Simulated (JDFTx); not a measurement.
The system is TaCuN2.

```
Ta Cu N
1.0
     1.56800    0.90529    5.81267
    -1.56800    0.90529    5.81267
     0.00000   -1.81057    5.81267
Ta Cu N
1 1 2
Cartesian
  0.0000 0.0000 8.7190
  0.0000 0.0000 0.0000
  0.0000 0.0000 15.3629
  0.0000 0.0000 2.0751
```

Base run:

```yaml
Program: JDFTx 1.7.0 (patched build)
Functional: PBEsol
Potentials_or_basis: PseudoDojo-SR-PBEsol-0.4.1-standard with smoothed tails
Cutoff: 1252 eV
Density_cutoff: 10014 eV
k_mesh: 6 × 6 × 6
Occupations: fermi-dirac, width 0.05 eV
Spin: no spin polarisation
```

Its results: band gap on the k mesh 0.91 eV, indirect (least direct gap 1.41 eV); pressure 16.7 GPa; largest force 6.334 eV/Å.

Problem. The run is repeated on the same cell with these changes: functional from PBEsol to LDA; potentials or basis from PseudoDojo-SR-PBEsol-0.4.1-standard with smoothed tails to PseudoDojo-SR-LDA-0.4.1-standard with smoothed tails; cutoff from 1252 eV to 1143 eV; density cutoff from 10014 eV to 9143 eV. What comes out?

Solution. Band gap on the k mesh 0.90 eV, indirect (least direct gap 1.43 eV); pressure 10.2 GPa; largest force 6.159 eV/Å.

Caveats: spin-orbit coupling is left out, which moves the levels of the heavy elements; forces of over 1 eV/Å show positions far from the minimum, so gaps and moduli don't describe the material at rest; so large a pressure means that the cell lies far from this level's equilibrium, or that cutoff or potentials fall short (some runs); the cutoff is short for these files and lowers the pressure by up to 1 GPa (some runs).

A k mesh can miss the band edges.

Wall-clock times with 4 atoms in the input: LDA single point, 5.9 min on one thread of Intel Xeon 6975P-C (Granite Rapids); PBEsol single point, 11 min on one thread of Arm Neoverse V2. Launch command: `jdftx -c 1 -i TaCuN2.in -o TaCuN2.out`. The times give a sense of scale, and aren't a controlled comparison. The hosts were shared with other jobs.
